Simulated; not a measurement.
**Rb: estimating a missing relative**

Method: DFT PBEsol, scalar-relativistic, plane waves, PAW. Settings: 420 eV cutoff, 12×12×12 k-mesh, Gaussian smearing of 0.10 eV, no spin polarisation.

The relaxed crystal:

```cif
data_structure
_symmetry_space_group_name_H-M 'P 1'
_symmetry_Int_Tables_number 1
_cell_length_a 4.8348
_cell_length_b 4.8348
_cell_length_c 4.8348
_cell_angle_alpha 107.545
_cell_angle_beta 107.545
_cell_angle_gamma 113.397
_cell_volume 86.69
loop_
_atom_site_label
_atom_site_type_symbol
_atom_site_fract_x
_atom_site_fract_y
_atom_site_fract_z
_atom_site_occupancy
Rb1 Rb 0.00000 0.00000 0.00000 1
```

The Rb site (1 of 1 atom in the primitive cell) was filled with other elements, and cell and atoms were relaxed; all kept the space group, which the relaxation cannot lower (axis ratios that it leaves free still change). L is the cube root of the primitive cell's volume, r the tabulated covalent radius (Cordero; sp³ for C, low spin for Mn, Fe and Co). The settings named are the parent's; mesh and smearing follow each cell.

Spin-orbit coupling is left out, which matters for the bands and energies of heavy elements.

```csv
element,r (Å),V (Å³/atom),L (Å),gap (eV),ΔH_f (eV/atom)
Li,1.28,20.28,2.727,metal,0.000
Na,1.66,36.44,3.315,metal,-0.001
Sr,1.95,50.85,3.705,metal,0.003
Rb,2.20,86.69,4.426,metal,0.001
Cs,2.44,108.49,4.769,metal,0.004
```

Energies of formation count from the elements' standard states in the same functional (gases as molecules, bromine and mercury as crystals, carbon as graphite, phosphorus as black phosphorus), at zero temperature and without zero-point motion.

Estimate the volume per atom with K (r = 2.03 Å) from a straight line of L against r. How good is the estimate?

Least squares gives L = 0.354 + 1.802 r (Å), with an rms miss of 0.094 Å, so L = 4.012 Å and V = L³/1 = 64.57 Å³/atom. The calculation gives 70.81 Å³/atom: the estimate is off by -8.8 % (0.125 Å in L), more than the line's rms miss. One radius scale is a crude guide here: covalent radii are averages over molecular and coordination compounds and ignore charge transfer, moments and the kind of bonding, which can differ among these elements. K shares its group with Li, Na, Rb, Cs, so it has as many valence electrons, though the shells beneath differ.

And its gap and formation energy?

K is a metal, with ΔH_f = 0.001 eV/atom, within the range of this series. That is zero within the method's error.

Run times: 12 of the runs behind this took 1.3 to 32 s of wall time each (median 3.6 s), on 1 to 4 threads of Arm Neoverse N1 (where recorded). Launch command of the longest: `dft run input.yaml --threads 1 --pin off --max-ram 2560MiB --backend cpu --events-out ev --progress --plain --runs-dir out`. Some hosts were shared with other jobs. The program was a development build.
